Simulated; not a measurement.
## Energy landscape near a ZnCdS2 structure

Computed with DFT PBEsol, scalar-relativistic, plane waves, PAW.

Cutoff 420 eV; k points 8×8×6 on the computed 4-atom cell (Γ-centred); Gaussian smearing, width 0.02 eV; no spin polarisation.

Reference cell:

```xyz
4
Lattice="3.9544 0.0000 0.0000 0.0000 3.9544 0.0000 0.0000 0.0000 5.7191" Properties=species:S:1:pos:R:3 pbc="T T T"
Zn    0.0000    0.0000    2.8596
Cd    1.9772    1.9772    0.0000
S     1.9772    0.0000    1.5809
S     0.0000    1.9772    4.1382
```

Each variant moves atoms of this cell by the vectors given, if any (Å), and then applies a symmetric strain (tensor components, Cartesian axes). The reference cell isn't relaxed at this level. Energies are per atom at zero smearing, counted from the lowest variant. Pressure is positive in compression.

1. strain (xx yy zz yz xz xy, %) -5.85 -5.85 0.15 0.00 0.00 0.00; moves: S3 (0.000, 0.000, -0.085); S4 (0.000, 0.000, 0.085)
2. no strain; moves: Zn1 (-0.061, 0.074, -0.115)
3. strain (xx yy zz yz xz xy, %) -0.49 -0.49 -6.49 0.00 0.00 0.00; moves: S3 (0.000, 0.000, -0.354); S4 (0.000, 0.000, 0.354)
4. strain (xx yy zz yz xz xy, %) 6.09 6.09 0.09 0.00 0.00 0.00; moves: S3 (0.000, 0.000, 0.141); S4 (0.000, 0.000, -0.141)
5. strain (xx yy zz yz xz xy, %) 4.78 4.78 1.78 0.00 0.00 0.00; moves: S3 (0.000, 0.000, 0.042); S4 (0.000, 0.000, -0.042)
6. no strain; moves: Cd2 (0.320, 0.151, -0.125)

| variant | ΔE (meV/atom) | P (GPa) | largest force (eV/Å) | gap on mesh (eV) | space group |
| --- | --- | --- | --- | --- | --- |
| 1 | 51.6 | 8.39 | 1.17 | 1.57 | P-4m2 |
| 2 | 0.0 | -1.37 | 0.96 | 1.26 | P1 |
| 3 | 336.9 | 10.31 | 4.07 | 1.26 | P-4m2 |
| 4 | 112.8 | -6.95 | 1.09 | 0.88 | P-4m2 |
| 5 | 64.3 | -6.95 | 0.43 | 0.98 | P-4m2 |
| 6 | 96.2 | 0.65 | 3.24 | 1.29 | P1 |

Cost: 6 timed runs behind this (PBEsol single point; inputs of 4 atoms) took 9.3 to 44 s of wall time each (median 13 s), on one thread (processor not recorded). The program was a development build.
